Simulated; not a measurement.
Te2Au: the effect of target pressure

Crystal: Te2Au.

```
Au Te
1.0
     3.59735   -2.20730    0.00000
     3.59735    2.20730    0.00000
    -0.00336    0.00000    5.07030
Au Te
1 2
Direct
  0.00000 0.00000 0.00000
  0.31065 0.31065 0.71167
  0.68935 0.68935 0.28833
```

Alike in all runs:

- Program: an electronic-structure code
- Task: relaxation of cell and atoms
- Functional: PBE
- Potentials or basis: built-in PAW
- Cutoff: 420 eV (not typed: the program's choice for these potentials)
- k mesh: 7 × 7 × 5
- Occupations: fermi-dirac, width 0.05 eV
- Spin: no spin polarisation

Each run relaxes the cell or the atoms first.

```tsv
target pressure	relaxed volume (Å³/atom)
0 GPa	26.78
2 GPa	?
5 GPa	25.07
10 GPa	23.89
20 GPa	22.20
30 GPa	20.93
```

Problem. What does the run with target pressure 2 GPa give?

Solution. Relaxed volume 25.99 Å³/atom.

Worked out: In Murnaghan's law V^(-B') rises as a straight line in P. The other rows fit best with B' = 4.4, V0 = 26.76 Å³/atom and B0 = 68 GPa, which gives 26.03 Å³/atom at 2 GPa, against the run's 25.99.

Caveats: the plane-wave basis is chosen anew once the cell has moved, so the energies of steps on either side of that aren't comparable; the volume moved by over 15 % (some runs).

Timing: 6 timed runs behind this (PBE cell relaxation; inputs of 3 atoms) took 49 to 74 s of wall time each (median 61 s), on 2 threads of Arm Neoverse V1. Launch command: `dft run input.yaml --threads 2 --pin off --max-ram 5632MiB --backend cpu --events-out ev --progress --plain --runs-dir out`. The hosts were shared with other jobs. The program was a development build.
